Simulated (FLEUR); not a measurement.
## TiNi in FLEUR: convergence with k mesh

TiNi:

```
CELL_PARAMETERS angstrom
2.98807 0.00000 0.00000
0.00000 2.98807 0.00000
0.00000 0.00000 2.98807
ATOMIC_POSITIONS crystal
Ni 0.00000 0.00000 0.00000
Ti 0.50000 0.50000 0.50000
```

The cell comes from a database or a generator and needn't be the stable form of this composition.

* Program: FLEUR MaX-R8.1 (later development tree)
* Task: convergence study
* Functional: PBE
* Potentials or basis: all-electron
* Basis: FLAPW
* Kmax: 4.38 1/bohr
* k mesh: 2 × 2 × 2
* Occupations: fermi-dirac, width 0.05 eV
* Spin: collinear spin, ferromagnetic start
* Starting moments: [1.0, 1.001] μB

These are the settings of the first run; the series varies k mesh, with any setting tied to it.

Hardware: 1 thread of Arm Neoverse V1, on a shared host.

Task: The values tried are 2 × 2 × 2, 4 × 4 × 4, 5 × 5 × 5, 6 × 6 × 6, 8 × 8 × 8, 9 × 9 × 9, 11 × 11 × 11, 14 × 14 × 14, loosest first. From which on does the largest site moment stay within 0.02 μB of the tightest run that finished?

Result: From 8 × 8 × 8 on.

```
      k mesh  energy less the tightest run, at zero smearing (meV/atom)  largest site moment (μB)  SCF cycles  CPU time (s)  peak memory (GiB)
   2 × 2 × 2                                                     324.50                      0.00          43            50               0.07
   4 × 4 × 4                                                     -49.81                      0.00          45            93               0.07
   5 × 5 × 5                                                       8.94                      0.00          37            77               0.07
   6 × 6 × 6                                                      10.98                      0.27          36           130               0.07
   8 × 8 × 8                                                      -0.88                      0.00          39           230               0.07
   9 × 9 × 9                                                       4.59                      0.00          43           290               0.07
11 × 11 × 11                                                       2.32                      0.00          41           370               0.07
14 × 14 × 14                                                       0.00                      0.00          38           700               0.08
```

Not settled before the last step: the energy (to 1 meV/atom). Meshes of other sizes hit other points, so gaps and Fermi surfaces needn't settle smoothly. The tightest run that finished is the yardstick and may itself not be fully converged.
